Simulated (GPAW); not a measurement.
Runs of GPAW 26.7.0 on CaC2. It takes space group I4/mmm (No. 139, tetragonal). Conventional cell: a = 3.869 Å, b = 3.869 Å, c = 6.404 Å, α = 90.00°, β = 90.00°, γ = 90.00°. Around Ca (site symmetry 4/mmm) lie 10 C at 2.58 to 2.81 Å. C (site symmetry 4mm) is surrounded by 1 C at 1.25 Å. The cell comes from a database or a generator and needn't be the stable form of this composition.

```csv
task,level,potentials or basis,cell,optimizer,fmax,max steps,convergence,band path,mesh quality,gap on the mesh (eV),pressure (GPa),relaxed volume (Å³/atom),largest force (eV/Å)
relaxation of cell and atoms,PBEsol+D4,"PAW data sets generated in the run's folder for this functional, pw",relaxed,BFGS,0.02 eV/Å,60,density=1e-05 forces=0.0001,-,not flagged,1.00,0.0,15.21,-
relaxation of cell and atoms,PBEsol,"PAW data sets generated in the run's folder for this functional, pw",relaxed,BFGS,0.02 eV/Å,60,density=1e-05 forces=0.0001,-,not flagged,(b),0.0,15.44,0.01
band structure,r2SCAN,"GPAW PAW data sets (gpaw-data 1.2.1), pw",as given,-,-,-,-,"GXYSGZS1NPY1Z,XP",not flagged,1.66,(a),-,0.10
relaxation of cell and atoms,PBEsol+D3(BJ),"PAW data sets generated in the run's folder for this functional, pw",relaxed,BFGS,0.02 eV/Å,60,density=1e-05 forces=0.0001,-,not flagged,0.93,0.0,14.97,0.01
```

Alike in all rows: no spin polarisation; k mesh 6 × 6 × 6; cutoff (eV) 800; smearing fermi-dirac 0.05 eV.

Question: Fill in the values left out.

Answer: (a) -0.3; (b) 1.07.

Caveats: the real-space grid changes only in steps as the cell moves (some runs); the PAW data sets were made with another functional, which shifts forces and pressure a little (some runs).

A k mesh can miss the band edges.

Not every run made on this cell is shown here.

Wall times with 3 atoms in the input: r2SCAN band structure, 3.2 min; PBEsol+D3(BJ) cell relaxation, 3.4 min; PBEsol cell relaxation, 3.7 min; PBEsol+D4 cell relaxation, 8.2 min. They ran on one thread of Arm Neoverse V2 or Intel Xeon 6975P-C (Granite Rapids). This isn't a like-for-like benchmark. The hosts were shared with other jobs.
